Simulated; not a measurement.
## Calculated with an electronic-structure code: InFeO$_{3}$, settings compared

The command:

```bash
dft run input.yaml --threads 1 --pin off --max-ram 2560MiB --backend cpu --events-out ev --progress --plain --runs-dir out
```

Input:

```yaml
crystal:
  lattice:
    - [3.29048365, 0.0, 0.0]
    - [-1.64524183, 2.84964588, 0.0]
    - [0.0, 0.0, 12.04137015]
  atoms:
    - { symbol: In, position: [0.0, 0.0, 0.0] }
    - { symbol: In, position: [0.0, 0.0, 0.5] }
    - { symbol: Fe, position: [0.66667, 0.33333, 0.25] }
    - { symbol: Fe, position: [0.33333, 0.66667, 0.75] }
    - { symbol: O, position: [0.66667, 0.33333, 0.085] }
    - { symbol: O, position: [0.33333, 0.66667, 0.585] }
    - { symbol: O, position: [0.66667, 0.33333, 0.415] }
    - { symbol: O, position: [0.33333, 0.66667, 0.915] }
    - { symbol: O, position: [0.0, 0.0, 0.25] }
    - { symbol: O, position: [0.0, 0.0, 0.75] }
  symmetry: { tolerance: 0.0003 }
kpoints:
  mp_grid: { grid: [6, 6, 2], shift: [0, 0, 0] }
magnetization:
  spin_polarized: false
scf:
  occupations: { method: fermi_dirac, width: 0.0656 }
hamiltonian:
  pseudopotentials: { kind: paw }
  xc: r2scan
basis:
  ecutwfc: 500
output:
  forces: true
  stress: true
  eigenvalues: true
```

Origin of the cell: a database entry, scaled a little.

Output of this run (shortened):

```
SCF iter   1: F=—  HF=-23604.361264 eV  Δρ=3.41e-2  dr2=6.57e-1  dr2_τ=4.72e-1  defer=2
SCF iter   2: F=—  HF=-23604.657418 eV  Δρ=3.43e-2  dr2=3.99e-1  dr2_τ=2.94e-2  defer=36
SCF iter   3: F=—  HF=-23604.564896 eV  Δρ=9.74e-3  dr2=7.19e-2  dr2_τ=1.78e-3  defer=36
SCF iter   4: F=—  HF=-23604.559029 eV  Δρ=5.25e-3  dr2=2.81e-2  dr2_τ=6.26e-4  defer=36
SCF iter   5: F=—  HF=-23604.556574 eV  Δρ=3.01e-3  dr2=8.47e-3  dr2_τ=2.81e-4  defer=36
SCF iter   6: F=—  HF=-23604.555889 eV  Δρ=9.80e-4  dr2=1.00e-3  dr2_τ=6.59e-5  defer=36
SCF iter   7: F=—  HF=-23604.555732 eV  Δρ=4.37e-4  dr2=1.20e-4  dr2_τ=3.76e-6  defer=36
SCF iter   8: F=—  HF=-23604.555742 eV  Δρ=1.19e-4  dr2=9.40e-6  dr2_τ=3.92e-7  defer=36
SCF iter   9: F=—  HF=-23604.555732 eV  Δρ=3.43e-5  dr2=8.49e-7  dr2_τ=6.03e-8  defer=36
SCF iter  10: F=—  HF=-23604.555732 eV  Δρ=1.58e-5  dr2=1.70e-7  dr2_τ=4.55e-9  defer=36
SCF iter  11: F=-23604.555732 eV  HF=-23604.555732 eV  Δρ=3.75e-6  dr2=4.68e-9  dr2_τ=3.78e-10
SCF 1 converged in 11 iterations: F = -23604.555732 eV  dr2 = 4.68e-9
SCF converged after 11 iterations
Free energy (F): -23604.555732 eV
Harris-Foulkes:  -23604.555732 eV  (|F-HF|=2.31e-9)
Internal energy: -23604.380579 eV  (E = F + TS)
E sigma→0 (E₀):  -23604.468156 eV
Entropy (-TS):   -0.175152 eV (-17.515 meV/atom)
Fermi energy:    10.525442 eV
--- Per-component energies (eV) ---
  E_band       = -704.061047
  E_kinetic    = 2236.561113
  E_local      = -9324.926945  (includes V_loc(G=0)·N_el)
  E_nonlocal   = 1475.322654
  E_hartree    = 3749.217136
  E_xc         = -1060.601668
  E_vxc        = -1170.025077  (∫ρ·V_xc dr)
  E_paw        = -12092.555820  (= ΣΔE_a)
  E_vpaw       = -1496.647469  (= ΣTr[D̂ρ^β])
  E_aug_tail   = 0.006837  (compensation charges beyond the density's cutoff)
  E_vtau       = 77.213259  (kinetic-family band-sum trace: ∫τ·v_τ [+ j·A + Jᵃ·Aᵃ] dr)
  E_ewald      = -8588.564384
  E_core_change = 1.160496  (= ΣΔE_core)
  E_smearing   = -0.175152  (= −TS)
  Σ components = -23604.555732   (vs F -23604.555732, Δ=0.00e0)
--- Forces (eV/Å), atoms counted from 1 ---
  atom   1  In    -0.000000     0.000000    -0.000000
[… 4 lines left out …]
  atom   6  O     -0.000000     0.000000     1.209783
  atom   7  O      0.000000    -0.000000    -1.209783
  atom   8  O      0.000000     0.000000    -1.209783
  atom   9  O      0.000000     0.000000     0.000000
  atom  10  O      0.000000    -0.000000    -0.000000
  max |Σ_I F_I| component: 6.66e-16 eV/Å
--- Stress (GPa, compression-positive) ---
       -4.930499      -0.000000       0.000000
        0.000000      -4.930499       0.000000
        0.000000       0.000000      -5.173093
  P = ⅓ Tr σ = -5.0114 GPa (-50.114 kbar)
```

The same input was run again with these changes:

1. `basis.ecutwfc` 500 → "800 eV"; `scf.convergence.dr2_threshold` default → 1.0e-05
2. `kpoints.mp_grid.grid` [6, 6, 2] → [5, 5, 2]; `scf.initial_density.chi_scale` default → 0.1
3. `scf.initial_density.chi_scale` default → 0.0
4. `scf.initial_density.chi_scale` default → 0.0; `scf.occupations.method` fermi_dirac → cold; `scf.occupations.width` 0.0656 → 0.3

```
 run        end  SCF iterations  P (GPa)  max force component (eV/Å)  moment (μB)  ΔE(σ→0) (meV/atom)
base  converged              11    -5.01                       1.210            –                   0
   1  converged               8    -5.04                       1.209            –               -3.74
   2  converged              15    -5.37                       1.200            –               -9.66
   3  converged              14    -5.01                       1.210            –                0.00
   4  converged              14    -5.16                       1.159            –               -1.15
```

Energies are compared only where functional, datasets, charge and starting cell are the same.

Not properties of the system: run 1 (too coarse or loose: `scf.convergence.dr2_threshold` = 1.0e-05), run 2 (too coarse or loose: `kpoints.mp_grid.grid` = [5, 5, 2]), run 4 (too coarse or loose: `scf.occupations.width` = 0.3).

Caveats of the base run: no spin polarisation, so a magnetic state may lie lower; the k mesh is coarse if the cell is a metal.

Run 1: the SCF threshold is loose for forces.
Run 4: wide smearing.

Time of the base run: 11 s on 1 thread of Intel(R) Xeon(R) Platinum 8559C (Emerald Rapids) (shared host), peak memory 0.77 GiB, from the program's own first density.
